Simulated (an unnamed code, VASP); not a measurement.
# InP in two plane-wave programs, part 2 of 2

Aim: how closely do two programs agree when they are given the same cell, functional and k mesh? Of the first pair: The structure shown is the start of the unnamed-code relaxation below; VASP solves that cell, so the two are compared at the walk's first step.

VASP 6.6.1 and the unnamed code.

So far. Step 3 (VASP: single point, r2SCAN, start cell, pair 1): The run ends at a pressure of 1.38 GPa, with forces up to 0.094 eV/Å. Step 6 (VASP: single point, r2SCAN, cell relaxed in part, pair …): The run ends at a pressure of 0.90 GPa, with forces up to 1.9e-4 eV/Å.

## (7) Side by side

What differs besides the data sets and the points named for the pairs above, as far as they apply: the cutoff is 500 eV in the unnamed code and 550 eV in VASP; the unnamed code's pressure holds a Pulay correction, VASP's none. Total energies have different zeros and are not compared.

The two programs side by side:

| quantity | unnamed code | VASP | difference |
| --- | --- | --- | --- |
| pressure (GPa) | 1.00 | 0.90 | +0.10 |
| gap on the k mesh (eV) | 1.061 | 1.069 | -0.008 |

A gap on the mesh is an upper bound, since the band edges may lie between its points.

## (8) the unnamed code: relaxation, r2SCAN

This run makes the geometry at which the two programs are then compared. The cell compared in this pair holds 52.27 Å³, against 50.82 Å³ for the pair before.

The structure compared here is the end of the unnamed-code relaxation.

input.yaml

```yaml
crystal:
  lattice:
    - [-0.0196911352, 2.9635158491, 2.9635158491]
    - [2.9635158491, -0.0196911352, 2.9635158491]
    - [2.9635158491, 2.9635158491, -0.0196911352]
  atoms:
    - { symbol: P, position: [0.75, 0.75, 0.75] }
    - { symbol: In, position: [0.0, 0.0, 0.0] }
  conventional_axes: [[-1, 1, 0], [0, -1, 1], [1, 1, 1]]
kpoints:
  mp_grid: { grid: [12, 12, 12] }
hamiltonian:
  xc: r2scan
  pseudopotentials: { kind: paw, paw: { folder: soft_1 } }
scf:
  occupations: { method: gaussian, width: 0.02 }
output:
  forces: true
  stress: true
  eigenvalues: true
relax:
  adjacent_minimum: "off"
  f_tol: 0.001
  max_steps: 60
  cell: { stress_tol: 0.01, fix: [a, b, gamma] }
```

Command:

```sh
$ dft run input.yaml --threads 4 --pin off --max-ram 10240MiB --backend cpu --events-out ev --progress --plain --runs-dir out
```

Numbers of over 12 decimals in the logs are rounded to 6 here.

The log of the run:

```text
[...]
Crystal: 2 atoms, lattice volume = 52.573 Å³
Basis set: ecut = 500 eV, 1363 PW (Γ), exchange–correlation on 128×128×128 points (64 copies of the dense FFT grid, shifted against one another)
Bands: 13, of which v1, the nominal top of the filled ones, is band 9 counted from 1 (8 counted from 0)
Symmetry: 6 space group operations
[...]
k-point 188: bands = [... 5 lower, -3.6299, 0.7385, 5.3652, 5.3652, 7.9984, 11.4403, 11.4403, 13.8158]
--- Relaxed structure (3 steps of the walk, 3 accepted, 1 SCFs on fresh bases) ---
[...]
cell:  # Å, volume = 52.2728 Å³
    - [-0.030916, 2.952291, 2.952291]
    - [2.952291, -0.030916, 2.952291]
    - [2.952291, 2.952291, -0.030916]
  atoms:
    - { symbol: P, position: [0.749153, 0.749153, 0.749153] }
    - { symbol: In, position: [0.000847495, 0.000847495, 0.000847495] }
[key lines of the parts left out:]
SCF converged after 6 iterations
Free energy (F): -6371.797524 eV
Fermi energy:    6.877040 eV
P = ⅓ Tr σ = -0.9291 GPa (-9.291 kbar)
```

Elapsed: 66 s, on 4 threads of Arm Neoverse N1, shared host; peak memory 0.66 GiB.

## (9) VASP: single point, r2SCAN, cell relaxed in part, pair 3

The same cell, functional, mesh and smearing now go to VASP, with its own data sets.

INCAR

```
SYSTEM = InP
PREC = Accurate
ENCUT = 550
EDIFF = 1E-06
NELM = 120
ISMEAR = 0
SIGMA = 0.02
LREAL = .FALSE.
ALGO = Normal
METAGGA = R2SCAN
LASPH = .TRUE.
NBANDS = 15
LORBIT = 11
LWAVE = .FALSE.
LCHARG = .FALSE.
ISIF = 2
GGA_COMPAT = .FALSE.
EFERMI = MIDGAP
LMIXTAU = .TRUE.
KPAR = 2
```

POSCAR

```
InP
1.0
   -0.0309162528      2.9522907315      2.9522907315
    2.9522907315     -0.0309162528      2.9522907315
    2.9522907315      2.9522907315     -0.0309162528
P In
1 1
Direct
    0.7491525050      0.7491525050      0.7491525050
    0.0008474950      0.0008474950      0.0008474950
```

KPOINTS

```
Automatic mesh
0
Gamma
12 12 12
0 0 0
```

Potentials, in the order of the species: P and In_d (PBE family, release 64).

Command:

```sh
$ mpirun -np 2 vasp_std
```

The log of the run:

```text
[... set-up lines as in an earlier step ...]
 entering main loop
       N       E                     dE             d eps       ncg     rms          rms(c)
DAV:   1     0.916256364483E+02    0.91626E+02   -0.88813E+03  5705   0.140E+03
DAV:   2    -0.275986314692E+02   -0.11922E+03   -0.11452E+03  6202   0.326E+02
DAV:   3    -0.356696795679E+02   -0.80710E+01   -0.80244E+01  7308   0.839E+01
DAV:   4    -0.358938880333E+02   -0.22421E+00   -0.22412E+00  7578   0.148E+01
[...]
DAV:  17    -0.322943423260E+02   -0.29310E-05   -0.47378E-06  6573   0.220E-02    0.957E-02
DAV:  18    -0.322943509422E+02   -0.86162E-05   -0.26407E-06  6279   0.183E-02    0.119E-01
DAV:  19    -0.322943515632E+02   -0.62094E-06   -0.24365E-06  6097   0.188E-02
   1 F= -.32294352E+02 E0= -.32294352E+02  d E =0.000000E+00
```

Hardware: 2 MPI ranks of Intel Xeon at 2.80GHz (Skylake/Cascade Lake), shared host.

OUTCAR, selected parts (step 9):

```text
  Total       -0.2907998     -0.2907998     -0.2907998      0.1534749      0.1534749      0.1534749
  in kB       -8.9130994     -8.9130994     -8.9130994      4.7040496      4.7040496      4.7040496
  external PRESSURE =      -8.9130994 kB  Pullay stress =       0.0000000 kB

 POSITION                                       TOTAL-FORCE (eV/Angst)
 -----------------------------------------------------------------------------------
      4.40027      4.40027      4.40027         0.000886      0.000886      0.000886
      0.00498      0.00498      0.00498        -0.000886     -0.000886     -0.000886
 -----------------------------------------------------------------------------------
    total drift:                               -0.000014     -0.000014     -0.000014

  FREE ENERGIE OF THE ION-ELECTRON SYSTEM (eV)
  ---------------------------------------------------
  free  energy   TOTEN  =       -32.2943515632 eV

  energy  without entropy=      -32.2943515632  energy(sigma->0) =      -32.29435156

[... 1 part as in an earlier step ...]

[... 2 further parts left out ...]
[key lines of the parts left out:]
E-fermi :   5.1065
```

The run ends at a pressure of -0.89 GPa, with forces up to 0.0015 eV/Å.

## (10) Differences

Both answers:

| quantity | unnamed code | VASP | difference |
| --- | --- | --- | --- |
| pressure (GPa) | -0.93 | -0.89 | -0.04 |
| gap on the k mesh (eV) | 0.872 | 0.877 | -0.005 |

A gap on the mesh is an upper bound, since the band edges may lie between its points. VASP's last cycles still show a density residual of 1e-02, so its state may not be settled.

## (11) Results

```json
{"r.m.s. force difference (single point, r2SCAN, start cell, pair 1)": "0.89 meV/Å", "difference in gap on the k mesh (single point, r2SCAN, cell relaxed in part, pair 2)": "-0.0076 eV", "difference in gap on the k mesh (single point, r2SCAN, cell relaxed in part, pair 3)": "-0.0051 eV"}
```

The difference in gap on the k mesh is -0.0076 eV (single point, r2SCAN, cell relaxed in part, pair 2), within the 0.08 eV picked in this series as the mark of a large difference. 3 further pairs of this series are not shown here. How closely two codes agree says nothing of how well the functional describes the real material.

[Lines on the potential files, build, host, timing and source positions are cut from VASP's logs without a mark.]

[Logs are printed without paths, hosts, clocks, repeated set-up lines and the standing remarks that a program may print on its own settings, such as how far it seeks lower states.]

[Hosts, paths, dates, database ids (printed as entryN), source tags and the programs' standing remarks are cut or masked in the printed files.]

[VASP runs that did not converge can be left out without a line of their own.]
